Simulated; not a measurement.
**What DFT gives for Sr4LiB3N6**

```
B N Li Sr
1.0
    -3.73029    3.73029    3.73029
     3.73029   -3.73029    3.73029
     3.73029    3.73029   -3.73029
B N Li Sr
3 6 1 4
Cartesian
  3.7303 0.0000 0.0000
  0.0000 3.7303 0.0000
  0.0000 0.0000 3.7303
  2.3717 0.0000 0.0000
  0.0000 2.3717 0.0000
  5.0889 0.0000 0.0000
  0.0000 5.0889 0.0000
  0.0000 0.0000 2.3717
  0.0000 0.0000 5.0889
  0.0000 0.0000 0.0000
  1.8651 1.8651 1.8651
  -1.8651 1.8651 1.8651
  1.8651 1.8651 -1.8651
  1.8651 -1.8651 1.8651
```

Method: PBE, no spin polarisation; PAW, plane waves to 420 eV, 5×5×5 Γ-centred mesh, fermi-dirac occupations (width 0.1 eV), atoms fixed.

(1) What does the stress say?

(2) Is there a gap, and of what kind?

(3) Where is the largest force?

(4) What is the character of the valence top and the conduction bottom?

(5) Which element gives electrons and which takes them?

Origin: a database entry at a rescaled volume.

Results:

(1) The pressure is -0.1 GPa (compression positive), so with the atoms held at these fractions the cell is close to zero pressure.

(2) The gap is 2.11 eV, indirect (the least direct gap found is 2.99 eV).

(3) The largest is on N8 (and as large on other atoms): 0.48 eV/Å, components (0.00, 0.00, 0.48). It makes 0° with the line to a nearest neighbour, B3 at 1.36 Å, pointing towards it.

(4) Within 0.7 eV of the edges, the states project mainly on N p (92 %) below the gap and on Sr s (58 %) and N s (17 %) above it.

(5) Bader charges in e: Sr +1.50, Li +0.90, B +1.96, N -2.13. In the mean B gives up most and N takes most.

The run behind this (14 atoms in its input) took 90 s of wall time on one thread (processor not recorded). The program was a development build.
